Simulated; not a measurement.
# SrAs2Pd2: elastic constants, part 3 of 4

The task, for SrAs2Pd2: relax the cell, relax to small forces and stress and get the elastic tensor.

DFT PBE, scalar-relativistic, plane waves, PAW. Earlier steps stand in the parts before.

### 4 A stricter relaxation, with the smearing for a metal

The response runs start from a cell at rest, found with their own mesh and filling of the bands.

The input, input.yaml:

```yaml
crystal:
  lattice:
    - [-2.2171723924, 2.2171723924, 5.1848525658]
    - [2.2171723924, -2.2171723924, 5.1848525658]
    - [2.2171723924, 2.2171723924, -5.1848525658]
  atoms:
    - { symbol: Sr, position: [0.0, 0.0, 0.0] }
    - { symbol: As, position: [0.6246814068, 0.6246814068, 0.0] }
    - { symbol: As, position: [0.3753185932, 0.3753185932, 0.0] }
    - { symbol: Pd, position: [0.75, 0.25, 0.5] }
    - { symbol: Pd, position: [0.25, 0.75, 0.5] }
basis:
  ecutwfc: 420
kpoints:
  mp_grid: { grid: [12, 12, 12] }
hamiltonian:
  xc: pbe
scf:
  occupations: { method: fermi_dirac, width: 0.15 }
output:
  forces: true
  stress: true
  eigenvalues: true
relax:
  adjacent_minimum: "off"
  f_tol: 0.001
  max_steps: 60
  cell: { stress_tol: 0.01 }
```

The run is started by

```bash
$ dft run input.yaml --threads 2 --pin off --max-ram 5120MiB --backend cpu --events-out ev --progress --plain --runs-dir out
```

Log:

```text
Warning: RAYON_NUM_THREADS=2 ignored (pool sized by the plan → 2); use --threads N
band count auto-derived: 47 (N_el = 76.0; filled up to band 38; 46 by the electrons, moments and atoms)
Engine: dft, aarch64-unknown-linux-gnu
Pseudopotentials: kind: paw
Pseudopotential: Sr, paw, valence charge 10, recommended cutoff 420 eV (normal), Sr.paw
Pseudopotential: As, paw, valence charge 15, recommended cutoff 420 eV (normal), As.paw
Pseudopotential: Pd, paw, valence charge 18, recommended cutoff 420 eV (normal), Pd.paw
Functional definition: PBE
  parameter kappa = 0.804
  parameter beta = 0.06672455060314922
  exchange = pbe_x(kappa = kappa, mu = beta*pi^2/3)
  correlation = pbe_c(beta = beta)
Crystal: 5 atoms, lattice volume = 101.952 Å³
Basis set: ecut = 420 eV, 2009 PW (Γ), exchange–correlation on 90×90×90 points (8 copies of the dense FFT grid, shifted against one another)
Bands: 47, of which v1, the nominal top of the filled ones, is band 38 counted from 1 (37 counted from 0)
Symmetry: 16 space group operations
Space group: I4/mmm (ITA 139), of the structure as read, at distance tolerance 4.7e-5 Å
k-points: 163 of 1728
Non-local potential: Sr, projectors of the file, l = 0: 3, l = 1: 2, l = 2: 2
Non-local potential: As, projectors of the file, l = 0: 2, l = 1: 2, l = 2: 3, l = 3: 1
Non-local potential: Pd, projectors of the file, l = 0: 2, l = 1: 2, l = 2: 2, l = 3: 1
PAW form: soft (Blöchl's): semilocal exchange-correlation on the pseudo side does not see the compensation charge
PAW one-centre angular grid: Sr, 110 points (default); XC on 64 Gauss nodes
PAW one-centre angular grid: As, 590 points (default); XC on 64 Gauss nodes
PAW one-centre angular grid: Pd, 590 points (default); XC on 64 Gauss nodes
Initial density: superposition of atomic densities (neutral atoms: chi_scale 0, normalization atom), corrected by the library's trained network
Initial wavefunctions: pseudopotential atomic-orbital guess
Functional: x = pbe(κ = 0.804, μ = 0.2195149727645171), c = pbe(β = 0.06672455060314922)
SCF iter   1: F=—  HF=-27206.111659 eV  |F-HF|=—  |Δ(HF+E_count)|=         —  Δρ=2.77e-3  dr2=1.63e-2  ethr=1.77e-3  ⟨swp⟩=7.3  Hψ=32267  notcnv=0  defer=43
preconditioner: auto → Kerker (q_TF=auto, 2.598 Å⁻¹)  [metal: Δε(μ)=0.008 eV  Ē_g=10.031 eV  σ=0.150 eV  W_gap=0.01  n_scr=32 (ndim 8)  ℏωp=22.7 eV  f_vac=0.001  D(μ)=2.11/eV (n_scr^D=10)]
SCF iter   2: F=—  HF=-27206.116529 eV  |F-HF|=—  |Δ(HF+E_count)|=   4.87e-3  Δρ=1.13e-3  dr2=1.87e-3  ethr=2.15e-5  ⟨swp⟩=2.0  Hψ=11320  notcnv=0  defer=35
SCF iter   3: F=—  HF=-27206.116521 eV  |F-HF|=—  |Δ(HF+E_count)|=   7.69e-6  Δρ=5.91e-4  dr2=6.82e-4  ethr=2.47e-6  ⟨swp⟩=1.4  Hψ=7759  notcnv=0  defer=35
SCF iter   4: F=—  HF=-27206.116463 eV  |F-HF|=—  |Δ(HF+E_count)|=   5.86e-5  Δρ=1.21e-4  dr2=1.58e-5  ethr=8.97e-7  ⟨swp⟩=2.0  Hψ=10105  notcnv=0  defer=35
SCF iter   5: F=—  HF=-27206.116543 eV  |F-HF|=—  |Δ(HF+E_count)|=   8.02e-5  Δρ=5.78e-5  dr2=2.25e-6  ethr=2.08e-8  ⟨swp⟩=2.1  Hψ=12659  notcnv=0  defer=35
SCF iter   6: F=—  HF=-27206.116543 eV  |F-HF|=—  |Δ(HF+E_count)|=   5.21e-7  Δρ=1.99e-5  dr2=4.65e-7  ethr=2.96e-9  ⟨swp⟩=2.0  Hψ=12297  notcnv=0  defer=35
SCF iter   7: F=-27206.116544 eV  HF=-27206.116544 eV  |F-HF|=2.47e-8  |Δ(HF+E_count)|=   2.24e-7  Δρ=6.75e-6  dr2=7.99e-8  ethr=1.32e-10  ⟨swp⟩=8.0  Hψ=33768  notcnv=0
SCF 1 converged in 7 iterations: F = -27206.116544 eV  dr2 = 7.99e-8
relax step   1: F+E_penalty+E_count = -27206.11654369 eV  Δ(F+E_penalty+E_count) = +0.000e0 eV  max|allowed force component| = 1.151e-2 eV/Å  Δτ_max = 0.0000 Å  P = +0.133 GPa  Ω = 101.952 Å³  (7 SCF iters, dr2 threshold 1.00e-7 eV, accepted)
Crystal: 5 atoms, lattice volume = 102.153 Å³
Basis set: ecut = 420 eV, 2025 PW (Γ), exchange–correlation on 90×90×90 points (8 copies of the dense FFT grid, shifted against one another)
Initial density: handed on by an earlier stage of this run
Initial wavefunctions: those handed on with the density
iter 1 solved again at ethr=2.53e-7 eV; its pass at ethr=3.10e-3 eV (dr2=1.93e-4 eV) is discarded
SCF iter   1: F=—  HF=-27206.116600 eV  |F-HF|=—  |Δ(HF+E_count)|=         —  Δρ=3.10e-4  dr2=2.35e-4  ethr=2.53e-7  ⟨swp⟩=2.6  Hψ=31001  notcnv=0
preconditioner: auto → Kerker (q_TF=auto, 2.597 Å⁻¹)  [metal: Δε(μ)=0.003 eV  Ē_g=10.013 eV  σ=0.150 eV  W_gap=0.00  n_scr=32 (ndim 8)  ℏωp=22.6 eV  f_vac=0.000  D(μ)=2.13/eV (n_scr^D=10)]
SCF iter   2: F=—  HF=-27206.116574 eV  |F-HF|=—  |Δ(HF+E_count)|=   2.61e-5  Δρ=1.55e-4  dr2=7.67e-5  ethr=2.53e-7  ⟨swp⟩=1.0  Hψ=7661  notcnv=0
SCF iter   3: F=—  HF=-27206.116633 eV  |F-HF|=—  |Δ(HF+E_count)|=   5.88e-5  Δρ=5.01e-5  dr2=1.05e-5  ethr=1.01e-7  ⟨swp⟩=1.3  Hψ=7763  notcnv=0
SCF iter   4: F=—  HF=-27206.116630 eV  |F-HF|=—  |Δ(HF+E_count)|=   2.64e-6  Δρ=2.01e-5  dr2=7.44e-7  ethr=1.39e-8  ⟨swp⟩=2.0  Hψ=8960  notcnv=0
iter 5 did not close the SCF: its close was put off for the readings that it lacked (scf_convergence_deferred on its scf_iter line)
SCF iter   5: F=-27206.116630 eV  HF=-27206.116630 eV  |F-HF|=2.47e-8  |Δ(HF+E_count)|=   1.81e-7  Δρ=5.17e-6  dr2=3.22e-8  ethr=9.79e-10  ⟨swp⟩=2.1  Hψ=10373  notcnv=0
SCF iter   6: F=-27206.116630 eV  HF=-27206.116630 eV  |F-HF|=1.78e-8  |Δ(HF+E_count)|=   1.30e-9  Δρ=1.93e-6  dr2=5.29e-9  ethr=4.23e-11  ⟨swp⟩=2.1  Hψ=27066  notcnv=0
SCF 2 converged in 6 iterations: F = -27206.116630 eV  dr2 = 5.29e-9
relax step   2: F+E_penalty+E_count = -27206.11663005 eV  Δ(F+E_penalty+E_count) = -8.636e-5 eV  max|allowed force component| = 8.458e-3 eV/Å  Δτ_max = 0.0009 Å  P = -0.019 GPa  Ω = 102.153 Å³  energy of the carried Pulay correction = -4.019e-5 eV  (6 SCF iters, dr2 threshold 1.16e-7 eV, accepted)
Crystal: 5 atoms, lattice volume = 102.150 Å³
iter 1 solved again at ethr=8.07e-9 eV; its pass at ethr=3.10e-3 eV (dr2=6.13e-6 eV) is discarded
SCF iter   1: F=—  HF=-27206.116647 eV  |F-HF|=—  |Δ(HF+E_count)|=         —  Δρ=5.25e-5  dr2=3.40e-6  ethr=8.07e-9  ⟨swp⟩=3.0  Hψ=33106  notcnv=0
preconditioner: auto → Kerker (q_TF=auto, 2.597 Å⁻¹)  [metal: Δε(μ)=0.005 eV  Ē_g=10.009 eV  σ=0.150 eV  W_gap=0.01  n_scr=32 (ndim 8)  ℏωp=22.6 eV  f_vac=0.000  D(μ)=2.14/eV (n_scr^D=10)]
SCF iter   2: F=—  HF=-27206.116646 eV  |F-HF|=—  |Δ(HF+E_count)|=   3.99e-7  Δρ=2.77e-5  dr2=9.56e-7  ethr=4.48e-9  ⟨swp⟩=1.0  Hψ=7661  notcnv=0
SCF iter   3: F=—  HF=-27206.116646 eV  |F-HF|=—  |Δ(HF+E_count)|=   1.09e-7  Δρ=6.25e-6  dr2=7.98e-8  ethr=1.26e-9  ⟨swp⟩=2.4  Hψ=10581  notcnv=0
SCF iter   4: F=—  HF=-27206.116646 eV  |F-HF|=—  |Δ(HF+E_count)|=   1.38e-8  Δρ=1.97e-6  dr2=6.87e-9  ethr=1.05e-10  ⟨swp⟩=2.0  Hψ=12549  notcnv=0
iter 5 did not close the SCF: its close was put off for the readings that it lacked (scf_convergence_deferred on its scf_iter line)
SCF iter   5: F=-27206.116646 eV  HF=-27206.116646 eV  |F-HF|=5.31e-10  |Δ(HF+E_count)|=   1.38e-9  Δρ=1.08e-6  dr2=1.67e-9  ethr=9.04e-12  ⟨swp⟩=2.0  Hψ=12161  notcnv=0
SCF iter   6: F=-27206.116646 eV  HF=-27206.116646 eV  |F-HF|=7.28e-12  |Δ(HF+E_count)|=  1.38e-10  Δρ=3.10e-7  dr2=1.42e-10  ethr=2.20e-12  ⟨swp⟩=3.0  Hψ=24898  notcnv=0
SCF 3 converged in 6 iterations: F = -27206.116646 eV  dr2 = 1.42e-10
relax step   3: F+E_penalty+E_count = -27206.11664632 eV  Δ(F+E_penalty+E_count) = -1.627e-5 eV  max|allowed force component| = 2.092e-3 eV/Å  Δτ_max = 0.0004 Å  P = -0.008 GPa  Ω = 102.150 Å³  energy of the carried Pulay correction = -3.971e-5 eV  (6 SCF iters, dr2 threshold 4.47e-9 eV, accepted)
Crystal: 5 atoms, lattice volume = 102.144 Å³
iter 1 solved again at ethr=2.32e-9 eV; its pass at ethr=3.10e-3 eV (dr2=1.76e-6 eV) is discarded
SCF iter   1: F=—  HF=-27206.116649 eV  |F-HF|=—  |Δ(HF+E_count)|=         —  Δρ=2.61e-5  dr2=1.28e-6  ethr=2.32e-9  ⟨swp⟩=3.0  Hψ=31464  notcnv=0
preconditioner: auto → Kerker (q_TF=auto, 2.597 Å⁻¹)  [metal: Δε(μ)=0.005 eV  Ē_g=10.010 eV  σ=0.150 eV  W_gap=0.01  n_scr=32 (ndim 8)  ℏωp=22.6 eV  f_vac=0.000  D(μ)=2.14/eV (n_scr^D=10)]
SCF iter   2: F=—  HF=-27206.116649 eV  |F-HF|=—  |Δ(HF+E_count)|=   1.92e-7  Δρ=1.29e-5  dr2=3.73e-7  ethr=1.68e-9  ⟨swp⟩=1.0  Hψ=7661  notcnv=0
SCF iter   3: F=—  HF=-27206.116649 eV  |F-HF|=—  |Δ(HF+E_count)|=   6.20e-8  Δρ=3.47e-6  dr2=4.01e-8  ethr=4.91e-10  ⟨swp⟩=1.6  Hψ=7994  notcnv=0
SCF iter   4: F=—  HF=-27206.116649 eV  |F-HF|=—  |Δ(HF+E_count)|=   7.25e-9  Δρ=1.24e-6  dr2=2.97e-9  ethr=5.28e-11  ⟨swp⟩=2.1  Hψ=9573  notcnv=0
SCF iter   5: F=—  HF=-27206.116649 eV  |F-HF|=—  |Δ(HF+E_count)|=  5.31e-10  Δρ=4.66e-7  dr2=4.28e-10  ethr=3.91e-12  ⟨swp⟩=2.0  Hψ=12531  notcnv=0
SCF iter   6: F=-27206.116649 eV  HF=-27206.116649 eV  |F-HF|=1.46e-11  |Δ(HF+E_count)|=  2.84e-10  Δρ=2.64e-7  dr2=9.66e-11  ethr=1.00e-12  ⟨swp⟩=4.0  Hψ=25051  notcnv=0
SCF 4 converged in 6 iterations: F = -27206.116649 eV  dr2 = 9.66e-11
relax step   4: F+E_penalty+E_count = -27206.11664913 eV  Δ(F+E_penalty+E_count) = -2.811e-6 eV  max|allowed force component| = 9.282e-5 eV/Å  Δτ_max = 0.0001 Å  P = -0.000 GPa  Ω = 102.144 Å³  energy of the carried Pulay correction = -3.835e-5 eV  (6 SCF iters, dr2 threshold 5.12e-10 eV, accepted)
Initial wavefunctions: pseudopotential atomic-orbital guess (no wavefunctions were taken with the density)
iter 1 solved again at ethr=5.13e-6 eV; its pass at ethr=3.10e-3 eV (dr2=3.90e-3 eV) is discarded
SCF iter   1: F=—  HF=-27206.116586 eV  |F-HF|=—  |Δ(HF+E_count)|=         —  Δρ=4.95e-6  dr2=2.85e-8  ethr=5.13e-6  ⟨swp⟩=2.8  Hψ=45764  notcnv=0
eigensolver tolerance schedule: the retry pair's looser diagonalisation over-reported the residual by 137078.11 of it (diagonalisation noise at an unbounded share of the residual, at the tolerance the schedule requests for it); recorded, not acted on — ethr = c·dr2/N_el stays at c = 1.0e-1
preconditioner: auto → Kerker (q_TF=auto, 2.597 Å⁻¹)  [metal: Δε(μ)=0.006 eV  Ē_g=10.010 eV  σ=0.150 eV  W_gap=0.01  n_scr=32 (ndim 8)  ℏωp=22.6 eV  f_vac=0.000  D(μ)=2.14/eV (n_scr^D=10)]
SCF iter   2: F=—  HF=-27206.116686 eV  |F-HF|=—  |Δ(HF+E_count)|=   9.96e-5  Δρ=2.33e-6  dr2=2.76e-9  ethr=3.74e-11  ⟨swp⟩=4.7  Hψ=25706  notcnv=0
SCF iter   3: F=—  HF=-27206.116686 eV  |F-HF|=—  |Δ(HF+E_count)|=  2.11e-10  Δρ=1.40e-6  dr2=1.32e-9  ethr=3.63e-12  ⟨swp⟩=1.4  Hψ=9186  notcnv=0
SCF iter   4: F=—  HF=-27206.116686 eV  |F-HF|=—  |Δ(HF+E_count)|=  1.02e-10  Δρ=4.40e-7  dr2=3.67e-10  ethr=1.74e-12  ⟨swp⟩=1.2  Hψ=7701  notcnv=0
SCF iter   5: F=—  HF=-27206.116686 eV  |F-HF|=—  |Δ(HF+E_count)|=  6.55e-11  Δρ=2.29e-7  dr2=1.53e-10  ethr=1.00e-12  ⟨swp⟩=1.0  Hψ=7661  notcnv=0
SCF iter   6: F=—  HF=-27206.116686 eV  |F-HF|=—  |Δ(HF+E_count)|=  2.18e-11  Δρ=1.68e-7  dr2=7.97e-11  ethr=1.00e-12  ⟨swp⟩=1.0  Hψ=7661  notcnv=0
SCF iter   7: F=—  HF=-27206.116686 eV  |F-HF|=—  |Δ(HF+E_count)|=  3.64e-11  Δρ=4.91e-8  dr2=4.39e-12  ethr=1.00e-12  ⟨swp⟩=1.0  Hψ=7661  notcnv=0
iter 8 did not close the SCF: its close was put off for the readings that it lacked (scf_convergence_deferred on its scf_iter line)
SCF iter   8: F=-27206.116686 eV  HF=-27206.116686 eV  |F-HF|=0.00e0  |Δ(HF+E_count)|=    0.00e0  Δρ=1.49e-8  dr2=4.52e-13  ethr=1.00e-12  ⟨swp⟩=1.0  Hψ=7661  notcnv=0
iter 9 did not close the SCF: its close was put off for the readings that it lacked (scf_convergence_deferred on its scf_iter line)
SCF iter   9: F=-27206.116686 eV  HF=-27206.116686 eV  |F-HF|=7.28e-12  |Δ(HF+E_count)|=  7.28e-12  Δρ=4.50e-9  dr2=4.16e-14  ethr=1.00e-12  ⟨swp⟩=1.0  Hψ=7661  notcnv=0
iter 10 did not close the SCF: its close was put off for the readings that it lacked (scf_convergence_deferred on its scf_iter line)
SCF iter  10: F=-27206.116686 eV  HF=-27206.116686 eV  |F-HF|=3.64e-12  |Δ(HF+E_count)|=  3.64e-12  Δρ=1.25e-9  dr2=2.06e-15  ethr=1.00e-12  ⟨swp⟩=1.0  Hψ=7661  notcnv=0
iter 11 did not close the SCF: its close was put off for the readings that it lacked (scf_convergence_deferred on its scf_iter line)
SCF iter  11: F=-27206.116686 eV  HF=-27206.116686 eV  |F-HF|=0.00e0  |Δ(HF+E_count)|=  3.64e-12  Δρ=4.95e-10  dr2=5.04e-16  ethr=1.00e-12  ⟨swp⟩=1.0  Hψ=7661  notcnv=0
SCF iter  12: F=-27206.116686 eV  HF=-27206.116686 eV  |F-HF|=7.28e-12  |Δ(HF+E_count)|=    0.00e0  Δρ=1.85e-10  dr2=8.19e-17  ethr=1.00e-12  ⟨swp⟩=2.7  Hψ=20060  notcnv=0
SCF 5 converged in 12 iterations: F = -27206.116686 eV  dr2 = 8.19e-17
relax step   5: F+E_penalty+E_count = -27206.11668587 eV  Δ(F+E_penalty+E_count) = -3.675e-5 eV  max|allowed force component| = 9.221e-5 eV/Å  Δτ_max = 0.0000 Å  P = -0.000 GPa  Ω = 102.144 Å³  stress off target by 9.08e-4 GPa  SCF on the basis re-selected at this cell (its energy is not comparable with the rows above)  (12 SCF iters)
basis re-selected at this cell: Δ(F+E_penalty+E_count) = -3.675e-5 eV, ΔP = -0.000 GPa vs the last step (what re-selecting the basis moved, of the pressure what is left beyond the Pulay correction that the steps carried, after the strain that the cell walked since its last selection, with what the two solves' SCF thresholds leave and, on support functions, any second-order correction that the steps lacked; it is no measure of the basis error at this ecutwfc). This SCF's stress stands 9.08e-4 GPa from its target on what of the cell is left free (relax.cell.stress_tol is 1.00e-2 GPa) and its largest allowed force component is 9.22e-5 eV/Å (relax.f_tol is 1.00e-3 eV/Å): within both
SCF converged after 12 iterations
Free energy (F): -27206.116686 eV
Harris-Foulkes:  -27206.116686 eV  (|F-HF|=7.28e-12)
Internal energy: -27205.954327 eV  (E = F + TS)
E sigma→0 (E₀):  -27206.035507 eV
Entropy (-TS):   -0.162359 eV (-32.472 meV/atom)
Fermi energy:    13.310181 eV
--- Per-component energies (eV) ---
  E_band       = -954.083635
  E_kinetic    = 1481.906780
  E_local      = -9278.498666  (includes V_loc(G=0)·N_el)
  E_nonlocal   = -702.585941
  E_hartree    = 4265.739732
  E_xc         = -670.282127
  E_vxc        = -745.572503  (∫ρ·V_xc dr)
  E_paw        = -13868.825622  (= ΣΔE_a)
  E_vpaw       = -240.813197  (= ΣTr[D̂ρ^β])
  E_aug_tail   = 0.000427  (compensation charges beyond the density's cutoff)
  E_ewald      = -8433.408912
  E_smearing   = -0.162359  (= −TS)
  E_closure    = -0.000000  (closes the sum)
  Σ components = -27206.116686   (vs F -27206.116686, Δ=0.00e0)
--- Forces (eV/Å), atoms counted from 1 ---
  atom   1  Sr     0.00000000     0.00000000    -0.00000000
  atom   2  As     0.00000000     0.00000000    -0.00009221
  atom   3  As     0.00000000     0.00000000     0.00009221
  atom   4  Pd     0.00000000    -0.00000000     0.00000000
  atom   5  Pd     0.00000000     0.00000000     0.00000000
  max |Σ_I F_I| component: 1.30e-17 eV/Å
--- Stress (GPa, compression-positive) ---
       -0.000838       0.000000       0.000000
        0.000000      -0.000838       0.000000
       -0.000000       0.000000       0.000908
  P = ⅓ Tr σ = -0.0003 GPa (-0.003 kbar)
--- Band table (eV; the first three rows and the last of 163) ---
  k-point 0: bands = ["-71.1851", "-71.1793", "-36.9600", "-36.9600", "-36.9503", "-36.9408", "-36.9124", "-36.9124", "-22.7098", "-22.6664", "-22.6664", "-22.6436", "-22.6436", "-22.6392", "-22.5937", "-22.5924", "-22.5899", "-22.5869", "-21.9182", "-3.9725", "-3.9621", "-3.9621", "0.6420", "2.9942", "7.2134", "8.6175", "8.6175", "9.2789", "9.7500", "10.0038", "10.0038", "10.8265", "10.9514", "11.1351", "11.9030", "11.9030", "11.9539", "13.8324", "13.8324", "14.1665", "15.0934", "17.0857", "17.1639", "17.4850", "17.9380", "19.1197", "19.5046"]
  k-point 1: bands = ["-71.1849", "-71.1795", "-36.9604", "-36.9565", "-36.9500", "-36.9411", "-36.9159", "-36.9121", "-22.7098", "-22.6665", "-22.6664", "-22.6437", "-22.6436", "-22.6392", "-22.5936", "-22.5923", "-22.5899", "-22.5869", "-21.9176", "-3.9742", "-3.9709", "-3.9675", "0.7068", "2.9937", "7.2922", "8.4876", "8.6632", "9.3548", "9.5976", "9.9150", "10.2411", "10.7914", "10.9227", "11.0569", "11.3823", "11.8492", "12.3015", "13.3117", "13.5293", "14.8810", "15.4414", "17.0179", "17.4761", "17.7288", "18.0417", "18.5898", "19.5021"]
  k-point 2: bands = ["-71.1844", "-71.1800", "-36.9614", "-36.9491", "-36.9470", "-36.9419", "-36.9257", "-36.9113", "-22.7098", "-22.6669", "-22.6665", "-22.6439", "-22.6437", "-22.6392", "-22.5936", "-22.5921", "-22.5899", "-22.5870", "-21.9162", "-4.0022", "-3.9822", "-3.9666", "0.8714", "2.9950", "7.4683", "8.2748", "8.7902", "9.4649", "9.5289", "9.5714", "10.5985", "10.7103", "10.8167", "10.8688", "10.9398", "11.6888", "12.4575", "12.8109", "13.1291", "15.9168", "15.9215", "16.8582", "17.5558", "17.9491", "18.4675", "18.6353", "19.3809"]
  k-point 162: bands = ["-71.1851", "-71.1793", "-36.9600", "-36.9600", "-36.9504", "-36.9408", "-36.9124", "-36.9124", "-22.7099", "-22.6664", "-22.6664", "-22.6435", "-22.6435", "-22.6392", "-22.5948", "-22.5913", "-22.5893", "-22.5875", "-21.9176", "-4.0066", "-3.9608", "-3.9608", "1.1745", "2.1761", "7.6176", "8.7782", "8.7782", "9.2982", "9.4821", "9.5703", "9.5703", "10.4478", "11.1369", "11.8126", "11.8126", "11.9538", "13.2489", "13.7322", "14.6627", "15.2064", "15.5513", "15.5513", "17.2417", "17.4531", "18.1110", "18.1110", "18.6160"]
--- Relaxed structure (4 steps of the walk, 4 accepted, 1 SCFs on fresh bases) ---
  F+E_penalty+E_count = -27206.11668587 eV   max|allowed force component| = 9.221e-5 eV/Å   (the final SCF, on the basis selected at the relaxed cell)
  cell:  # Å, volume = 102.1436 Å³
    - [-2.2171628321195174, 2.2171628321195174, 5.194647050459456]
    - [2.2171628321195174, -2.2171628321195174, 5.194647050459456]
    - [2.2171628321195174, 2.2171628321195174, -5.194647050459456]
  atoms:
    - { symbol: Sr, position: [4.4435778786242214e-21, 4.443577878624188e-21, -4.7020359509743925e-35] }
    - { symbol: As, position: [0.6248107433023862, 0.6248107433023862, 1.3514526619905402e-36] }
    - { symbol: As, position: [0.3751892566976137, 0.3751892566976137, 2.181512840045638e-36] }
    - { symbol: Pd, position: [0.75, 0.24999999999999997, 0.5] }
    - { symbol: Pd, position: [0.24999999999999997, 0.75, 0.5] }
```

It took 1.8 min on 2 threads of Arm Neoverse V1, shared host; peak memory 0.84 GiB.

Relaxation path:

| step | energy from step 1 (eV/cell) | largest force component (eV/Å) | pressure (GPa) | volume (Å³) |
| --- | --- | --- | --- | --- |
| 1 | 0.0000 | 0.0115 | 0.13 | 101.95 |
| 2 | -0.0001 | 0.0085 | -0.02 | 102.15 |
| 3 | -0.0001 | 0.0021 | -0.01 | 102.15 |
| 4 | -0.0001 | 0.0001 | 0.00 | 102.14 |
| 5 | -0.0001 | 0.0001 | 0.00 | 102.14 |

Step 1 is the start. Step 5 repeats the geometry before it on a plane-wave basis chosen anew for that cell, so its energy need not be comparable with the rows above.

Lengths and angles in the start's conventional setting:

|  | before | after | change |
| --- | --- | --- | --- |
| a (Å) | 4.434 | 4.434 | 0.0 % |
| b (Å) | 4.434 | 4.434 | 0.0 % |
| c (Å) | 10.370 | 10.389 | +0.2 % |
| volume (Å³/atom) | 20.39 | 20.43 | +0.2 % |
| shortest distance (Å) | 2.570 | 2.570 | 0.0 % |
| space group (0.01 Å) | I4/mmm | I4/mmm | same |

Forces and stress were held to the start's 16 operations: a distortion of lower symmetry was not tested.

[end of part 3 of 4]
